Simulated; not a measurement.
# InAs (Fm-3m): reference runs

How does InAs come out in PBE? The cell is run as given and disturbed.

Everything below comes from runs of the program. Logs are shortened: lines on timing, memory, paths and dates and some standing lists are left out, and cuts for length are marked.

## Step 1: Starting point

Symmetry: Fm-3m, No. 225, cubic system. Conventional cell: a = 5.755 Å, b = 5.755 Å, c = 5.755 Å, α = 90.00°, β = 90.00°, γ = 90.00°. In (site symmetry m-3m) has 6 As at 2.88 Å as nearest neighbours. As (site symmetry m-3m) is surrounded by 6 In at 2.88 Å.

Measurements of this composition are mostly on another form, of space group No. 216.

## Step 2: Single point, PBE

File input.yaml:

```yaml
crystal:
  lattice:
    - [0.0, 2.877304, 2.877304]
    - [2.877304, 0.0, 2.877304]
    - [2.877304, 2.877304, 0.0]
  atoms:
    - { symbol: In, position: [0.5, 0.5, 0.5] }
    - { symbol: As, position: [0.0, 0.0, 0.0] }
kpoints:
  mp_grid: { grid: [8, 8, 8] }
scf:
  occupations: { method: fermi_dirac, width: 0.05 }
hamiltonian:
  xc: pbe
  pseudopotentials: { kind: all_electron, lapw: { basis_error: 0.001 } }
output:
  forces: true
  stress: true
  eigenvalues: true
  populations: true
```

Potentials or basis: all-electron LAPW, scalar-relativistic.

Launch:

```bash
dft run input.yaml --threads 1 --pin off --max-ram 3072MiB --backend cpu --events-out ev --progress --plain --runs-dir out
```

The program printed:

```text
Warning: RAYON_NUM_THREADS=1 ignored (pool sized by the plan → 1); use --threads N
In: projections on atomic orbitals take those of the free atom 1s2 2s2 2p6 3s2 3p6 3d10 4s2 4p6 4d10 5s2 5p1, of charge +0.00 (hamiltonian.pseudopotentials.projection_atoms)
As: projections on atomic orbitals take those of the free atom 1s2 2s2 2p6 3s2 3p6 3d10 4s2 4p3, of charge +0.00 (hamiltonian.pseudopotentials.projection_atoms)
LAPW: plane waves up to 7.623 Å⁻¹, error target 1.0e-3 eV per atom; small_component_spin mean_spin; As in spheres of 1.385 Å, 23 of its electrons in bands, Dirac shells []; In in spheres of 1.493 Å, 21 of its electrons in bands, Dirac shells [] (how accurate: hamiltonian.pseudopotentials.lapw.basis_error, Limitations)
Engine: dft, x86_64-unknown-linux-gnu
Pseudopotentials: kind: all_electron
Pseudopotential: In, LAPW, valence charge 21, lapw/all_electron/scalar/gaussian/In, Koelling and Harmon's equation, gaussian nucleus
Pseudopotential: As, LAPW, valence charge 23, lapw/all_electron/scalar/gaussian/As, Koelling and Harmon's equation, gaussian nucleus
Functional definition: PBE
  parameter kappa = 0.804
  parameter beta = 0.06672455060314922
  exchange = pbe_x(kappa = kappa, mu = beta*pi^2/3)
  correlation = pbe_c(beta = beta)
Crystal: 2 atoms, lattice volume = 47.642 Å³
Basis set: ecut = 221.37439774595967 eV, 339 PW (Γ), exchange–correlation at level 2
Bands: 27, of which v1, the nominal top of the filled ones, is band 22 counted from 1 (21 counted from 0)
Symmetry: 48 space group operations
Space group: Fm-3m (ITA 225), of the structure as read, at distance tolerance 3.6e-5 Å
k-points: 29 of 512
Non-local potential: In, projectors of the file, none
Non-local potential: As, projectors of the file, none
Initial density: superposition of atomic densities (chi_scale 0.1, normalization cell, long waves kept (reshape's long-wave potential 0.00 eV rms))
Initial wavefunctions: plane waves of lowest kinetic energy (no species holds an atomic orbital)
Functional: x = pbe(κ = 0.804, μ = 0.2195149727645171), c = pbe(β = 0.06672455060314922)
iter 1 solved again at ethr=1.16e-3 eV; its pass at ethr=1.00e-1 eV (dr2=5.10e-1 eV) is discarded
SCF iter   1: F=—  HF=-221570.172051 eV  |F-HF|=—  |Δ(HF+E_count)|=         —  Δρ=2.31e-2  dr2=5.10e-1  ethr=1.16e-3  ⟨swp⟩=2.1  Hψ=4971  notcnv=0
preconditioner: auto → Kerker (q_TF=auto, 2.692 Å⁻¹)  [metal: Δε(μ)=0.044 eV  Ē_g=14.943 eV  σ=0.050 eV  W_gap=0.22  n_scr=14 (ndim 8)  ℏωp=22.8 eV  f_vac=0.005  D(μ)=1.28/eV (n_scr^D=14)]
SCF iter   2: F=—  HF=-221570.004206 eV  |F-HF|=—  |Δ(HF+E_count)|=   1.68e-1  Δρ=1.19e-2  dr2=1.35e-1  ethr=1.16e-3  ⟨swp⟩=2.0  Hψ=2407  notcnv=0
SCF iter   3: F=—  HF=-221569.987481 eV  |F-HF|=—  |Δ(HF+E_count)|=   1.67e-2  Δρ=6.98e-3  dr2=4.89e-2  ethr=3.07e-4  ⟨swp⟩=2.0  Hψ=2273  notcnv=0
iter 4 solved again at ethr=1.05e-5 eV; its pass at ethr=1.11e-4 eV (dr2=4.63e-3 eV) is discarded
SCF iter   4: F=—  HF=-221569.985162 eV  |F-HF|=—  |Δ(HF+E_count)|=   2.32e-3  Δρ=2.27e-3  dr2=4.63e-3  ethr=1.05e-5  ⟨swp⟩=2.0  Hψ=3968  notcnv=0
SCF iter   5: F=—  HF=-221569.985771 eV  |F-HF|=—  |Δ(HF+E_count)|=   6.09e-4  Δρ=5.95e-4  dr2=2.32e-4  ethr=1.05e-5  ⟨swp⟩=2.0  Hψ=2278  notcnv=0
SCF iter   6: F=—  HF=-221569.985699 eV  |F-HF|=—  |Δ(HF+E_count)|=   7.21e-5  Δρ=3.30e-4  dr2=4.08e-5  ethr=5.27e-7  ⟨swp⟩=2.0  Hψ=2271  notcnv=0
SCF iter   7: F=—  HF=-221569.985697 eV  |F-HF|=—  |Δ(HF+E_count)|=   1.41e-6  Δρ=1.49e-4  dr2=9.00e-6  ethr=9.27e-8  ⟨swp⟩=2.7  Hψ=2307  notcnv=0
SCF iter   8: F=—  HF=-221569.985707 eV  |F-HF|=—  |Δ(HF+E_count)|=   1.00e-5  Δρ=2.04e-5  dr2=2.09e-7  ethr=2.05e-8  ⟨swp⟩=3.0  Hψ=2391  notcnv=0
SCF iter   9: F=-221569.985708 eV  HF=-221569.985708 eV  |F-HF|=3.90e-9  |Δ(HF+E_count)|=   3.06e-7  Δρ=6.43e-6  dr2=3.54e-8  ethr=4.74e-10  ⟨swp⟩=3.0  Hψ=2391  notcnv=0
SCF 1 converged in 9 iterations: F = -221569.985708 eV  dr2 = 3.54e-8
SCF converged after 9 iterations
Free energy (F): -221569.985708 eV
Harris-Foulkes:  -221569.985708 eV  (|F-HF|=3.90e-9)
Internal energy: -221569.974095 eV  (E = F + TS)
E sigma→0 (E₀):  -221569.979901 eV
Entropy (-TS):   -0.011613 eV (-5.807 meV/atom)
Fermi energy:    11.920005 eV
--- Per-component energies (eV) ---
  E_band       = -1819.008705
  E_kinetic    = 230883.030347
  E_xc         = -6635.039197
  E_electrostatic = -445817.965245  (all electrons and nuclei)
  E_smearing   = -0.011613  (= −TS)
  E_closure    = 0.000000  (closes the sum)
  E_atoms      = -221562.685075  (free atoms, spherical and without spin; not in F)
  Σ components = -221569.985708   (vs F -221569.985708, Δ=0.00e0)
  Basis errors (estimates in eV, not in F): energy 3.4e-4 per atom: plane waves 3.2e-4 (1.8e-4 summed), levels above the bands 4.1e-67, relativity 3.2e-8, radial functions 2.1e-5, core shells 1.9e-8; eigenvalues (radial functions only) 3.6e-6; not estimated: angular momenta, meshes, grids; target (lapw.basis_error) 1.0e-3; muffin-tin radii As 1.385 Å, In 1.493 Å
--- Forces (eV/Å), atoms counted from 1 ---
  atom   1  In    -0.00000000     0.00000000     0.00000000
  atom   2  As    -0.00000000     0.00000000    -0.00000000
  max |Σ_I F_I| component: 1.28e-30 eV/Å
--- Stress (GPa, compression-positive) ---
       -0.051164      -0.000000      -0.000000
       -0.000000      -0.051164       0.000000
       -0.000000       0.000000      -0.051164
  P = ⅓ Tr σ = -0.0512 GPa (-0.512 kbar)
--- Band table (eV; the first three rows and the last of 29) ---
  k-point 0: bands = ["-172.8340", "-116.2056", "-116.2056", "-116.2056", "-103.3005", "-61.7840", "-61.7840", "-61.7840", "-23.2428", "-23.2428", "-23.2372", "-23.2372", "-23.2372", "-2.3934", "-2.3934", "-2.3740", "-2.3740", "-2.3740", "-0.1897", "11.2485", "11.7089", "11.7089", "11.7089", "19.1089", "19.1089", "19.1089", "19.4112"]
  k-point 1: bands = ["-172.8340", "-116.2056", "-116.2056", "-116.2056", "-103.3005", "-61.7840", "-61.7840", "-61.7840", "-23.2428", "-23.2428", "-23.2372", "-23.2371", "-23.2371", "-2.3997", "-2.3997", "-2.3743", "-2.3672", "-2.3672", "-0.0223", "9.5390", "11.7362", "11.7362", "13.1464", "17.8885", "18.1808", "18.1808", "19.4550"]
  k-point 2: bands = ["-172.8340", "-116.2056", "-116.2056", "-116.2056", "-103.3005", "-61.7841", "-61.7840", "-61.7840", "-23.2427", "-23.2427", "-23.2370", "-23.2368", "-23.2368", "-2.4176", "-2.4176", "-2.3759", "-2.3479", "-2.3479", "0.4519", "7.6554", "11.8333", "11.8333", "14.0407", "16.7063", "16.7063", "16.9302", "19.6875"]
  k-point 28: bands = ["-172.8340", "-116.2056", "-116.2056", "-116.2056", "-103.3005", "-61.7842", "-61.7842", "-61.7841", "-23.2430", "-23.2423", "-23.2367", "-23.2367", "-23.2358", "-2.5860", "-2.4020", "-2.3567", "-2.3567", "-2.2959", "2.3439", "7.1816", "8.2239", "8.2239", "14.0950", "15.9970", "18.7435", "18.7435", "22.5096"]
--- Löwdin populations: 2 sites ---
  site symbol       q [e]
     0     In     48.8341
     1     As     33.1341
  spilling = 0.000388 (of n_electrons = 82.000000)
```

Wall time 5.2 s (1 thread of Intel Xeon 6975P-C (Granite Rapids), shared host); peak memory 0.32 GiB.

Results:

| Property | Result |
| --- | --- |
| Free energy | -221569.9857 eV |
| Pressure | -0.1 GPa |
| Band gap on the k mesh | none (metal or under the smearing width) |
| Loewdin charges | In +0.17; As -0.13 e |

## Step 3: Equation of state, PBE

Potentials or basis: all-electron LAPW, scalar-relativistic.

No new run: the results of the series are fitted here.

Results:

- Equilibrium volume: 23.80 Å³/atom
- Bulk modulus: 61 GPa
- Pressure derivative of the bulk modulus: 4.9

Energy against volume, from the lowest point:
```tsv
volume (Å³/atom)	energy (meV/atom)
22.392	17.83
22.868	7.49
23.344	1.71
23.821	0.00
24.297	1.89
24.774	6.99
25.250	14.93
```

## Step 4: Single point, PBE (atoms moved at random, drawn with an rms of 0.05 Å)

Changes to input.yaml since step 2:

```diff
@@ -6,4 +6,4 @@
   atoms:
-    - { symbol: In, position: [0.5, 0.5, 0.5] }
-    - { symbol: As, position: [0.0, 0.0, 0.0] }
+    - { symbol: In, position: [0.509255, 0.506849, 0.491169] }
+    - { symbol: As, position: [0.014431, 0.000441, -0.003208] }
 kpoints:
```

Launch:

```bash
dft run input.yaml --threads 1 --pin off --max-ram 3072MiB --backend cpu --events-out ev --progress --plain --runs-dir out
```

Wall time 64 s (1 thread of Intel Xeon 6975P-C (Granite Rapids), shared host); peak memory 0.73 GiB.

It converged, with:

```yaml
Free_energy: -221569.9846 eV
Pressure: 0.0 GPa
Largest_force: 0.066 eV/Å
Band_gap_on_the_k_mesh: none (metal or under the smearing width)
Loewdin_charges: In +0.17; As -0.13 e
```

Forces in eV/Å, atoms in the order of the input:
```
In  -0.005  0.065 -0.007
As   0.005 -0.065  0.007
```

Stress tensor (GPa, compression positive):
```
-0.06  0.00  0.00
 0.00  0.03  0.00
 0.00  0.00 -0.06
```

Levels at points of the mesh, in eV from the Fermi level:
| k point | band 20 | band 21 | band 22 | band 23 | band 24 | band 25 |
| --- | --- | --- | --- | --- | --- | --- |
| (0.00, 0.00, 0.00) | -0.67 | -0.21 | -0.21 | -0.21 | 7.16 | 7.16 |
| (0.00, 0.00, -0.50) | -6.50 | 0.16 | 0.17 | 2.12 | 3.28 | 3.28 |
| (0.00, -0.50, 0.00) | -6.50 | 0.16 | 0.17 | 2.12 | 3.28 | 3.28 |
| (0.00, -0.50, -0.50) | -4.70 | -2.93 | -2.23 | -2.23 | 3.88 | 9.18 |
| (-0.50, 0.00, 0.00) | -6.50 | 0.16 | 0.17 | 2.12 | 3.28 | 3.28 |
| (-0.50, 0.00, -0.50) | -4.70 | -2.92 | -2.23 | -2.23 | 3.88 | 9.18 |
| (-0.50, -0.50, 0.00) | -4.70 | -2.93 | -2.23 | -2.23 | 3.88 | 9.18 |
| (-0.50, -0.50, -0.50) | -6.50 | 0.16 | 0.17 | 2.12 | 3.28 | 3.28 |

## Step 5: The runs side by side

| task | cell | cutoff (eV) | basis error allowed | gap on the mesh (eV) | pressure (GPa) |
| --- | --- | --- | --- | --- | --- |
| single point | as given | 221 | 0.001 eV/atom | none | -0.1 |
| equation of state | as given | - | 0.0005 eV/atom | - | - |
| single point | atoms moved at random, drawn with an rms of 0.05 Å | 228 | 0.001 eV/atom | none | 0.0 |

Alike in all rows: level PBE; potentials or basis all-electron LAPW, scalar-relativistic; no spin polarisation; k mesh 8 × 8 × 8; smearing fermi-dirac 0.05 eV.

Compare energies only between runs with the same functional and basis.
